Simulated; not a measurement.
Input of a run:

The input input.yaml:

```yaml
crystal:
  lattice:
    - [2.9682645463, 0.0, 0.0]
    - [0.0002080834, 4.7076067549, 0.0]
    - [1.4835696211, 0.242353462, 7.0834647979]
  atoms:
    - { symbol: Ti, position: [0.00337187, 0.00038881, 0.00070319] }
    - { symbol: Ti, position: [0.34464021, 0.48025965, 0.31695987] }
    - { symbol: Ti, position: [0.66170814, 0.52047436, 0.68449636] }
    - { symbol: O, position: [0.44003816, 0.18543769, 0.1285388] }
    - { symbol: O, position: [0.77792634, 0.29772875, 0.45187807] }
    - { symbol: O, position: [0.10123624, 0.30895342, 0.80624322] }
    - { symbol: O, position: [0.90649721, 0.69183699, 0.19517157] }
    - { symbol: O, position: [0.22940715, 0.70300728, 0.54951473] }
    - { symbol: O, position: [0.56802567, 0.81530006, 0.87282718] }
kpoints:
  mp_grid: { grid: [9, 6, 4] }
  band_path:
    path: [[0.0, 0.0, 0.5], [0.0, 0.0, 0.0], [0.0, 0.5, 0.0]]
    npoints: 12
scf:
  occupations: { method: fermi_dirac, width: 0.05 }
hamiltonian:
  xc: r2scan
  pseudopotentials: { kind: all_electron, lapw: { basis_error: 0.002 } }
output:
  forces: true
  stress: true
  eigenvalues: true
```

Potentials or basis: all-electron LAPW, scalar-relativistic.

Run with:

```sh
$ dft run input.yaml --threads 8 --pin off --max-ram 24576MiB --backend cpu --events-out ev --progress --plain --runs-dir out
```

(1) Estimate the band gap along the path.

(2) Predict the largest force.

(3) Estimate the band gap on the k mesh.

(4) What does it give for the pressure?

## Answers

(1) 2.61 eV, indirect (least direct gap 2.65 eV).

(2) 0.150 eV/Å.

(3) 2.61 eV, indirect (least direct gap 2.67 eV).

(4) -1.3 GPa.

The r2SCAN band structure behind this (9 atoms in its input) took 99 s of wall time on 8 threads of Intel Xeon Platinum 8259CL (Skylake/Cascade Lake), with a peak memory of 2.2 GiB. The host was shared with other jobs. The program was a development build.
